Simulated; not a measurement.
An input and the part of its output that reports the observables at the nuclei.

The start is a refined structure from the COD.

```yaml
crystal:
  lattice:
    - [5.8889012989, 0.0, 0.0]
    - [-2.9444506494, 5.0999381252, 0.0]
    - [0.0, 0.0, 7.6295]
  atoms:
    - { symbol: K, position: [0.6666666667, 0.3333333333, 0.2931] }
    - { symbol: K, position: [0.3333333333, 0.6666666667, 0.7069] }
    - { symbol: K, position: [0.0, 0.0, 0.0] }
    - { symbol: "Y", position: [0.0, 0.0, 0.5] }
    - { symbol: V, position: [0.6666666667, 0.3333333333, 0.7485] }
    - { symbol: V, position: [0.3333333333, 0.6666666667, 0.2515] }
    - { symbol: O, position: [0.6666666667, 0.3333333333, 0.9587] }
    - { symbol: O, position: [0.3333333333, 0.6666666667, 0.0413] }
    - { symbol: O, position: [0.3504, 0.1752, 0.6735] }
    - { symbol: O, position: [0.8248, 0.1752, 0.6735] }
    - { symbol: O, position: [0.8248, 0.6496, 0.6735] }
    - { symbol: O, position: [0.1752, 0.3504, 0.3265] }
    - { symbol: O, position: [0.1752, 0.8248, 0.3265] }
    - { symbol: O, position: [0.6496, 0.8248, 0.3265] }
kpoints:
  mp_grid: { grid: [5, 5, 3] }
scf:
  occupations: { method: fermi_dirac, width: 0.02 }
hamiltonian:
  xc: pbe
  pseudopotentials: { kind: paw, frozen_core: stored }
output:
  forces: true
  stress: true
  populations: true
  efg: { quadrupole_moments_barn: { K: 0.0603, V: -0.052, O: -0.02558 } }
relax:
  f_tol: 0.02
  max_steps: 60
```

```sh
dft run input.yaml --threads 1 --pin off --max-ram 3072MiB --backend cpu --events-out ev --progress --plain --runs-dir out
```

The run relaxes the ions first, and the block belongs to the relaxed positions.

Of the output, the block on the nuclei alone is shown; the set-up, the SCF iterations, energies, forces and stress are cut. One atom of each set with nearly equal values is shown.

```
--- PAW observables at the nuclei: V_zz in 10²¹ V/m², potentials from the cell's mean, atoms counted from 1 ---
  atom   1  K  V_zz =    -0.461599   η = 0.0000   by run symmetry: allowed   C_q = -0.6730 MHz
            electrostatic potential = -2065.678832 V   contact ρ = none
  atom   3  K  V_zz =    -1.348517   η = 0.0000   by run symmetry: allowed   C_q = -1.9662 MHz
            electrostatic potential = -2065.456134 V   contact ρ = none
  atom   4  Y  V_zz =    -4.170609   η = 0.0000   by run symmetry: allowed
            electrostatic potential = -5711.702806 V   contact ρ = none
  atom   5  V  V_zz =    -3.008334   η = 0.0000   by run symmetry: allowed   C_q = +3.7825 MHz
            electrostatic potential = -2686.515269 V   contact ρ = none
  atom   7  O  V_zz =    +0.221357   η = 0.0000   by run symmetry: allowed   C_q = -0.1369 MHz
            electrostatic potential = -621.227153 V   contact ρ = none
  atom   9  O  V_zz =    -1.922853   η = 0.8128   by run symmetry: allowed   C_q = +1.1893 MHz
            electrostatic potential = -620.943344 V   contact ρ = none
```

The relaxation (5 steps) took 41 s of wall time (40 s of CPU time) and 0.59 GiB at its peak, on 1 thread of Intel Xeon 6975P-C (Granite Rapids) (x86_64; 16 cores open to the job, memory cap 3.0 GiB, no GPU), a shared host with a load of 0.8 a core.

Without spin–orbit coupling (the program notes it for Y) the gradients can shift by some per cent, and by up to a factor of two, as the program warns.
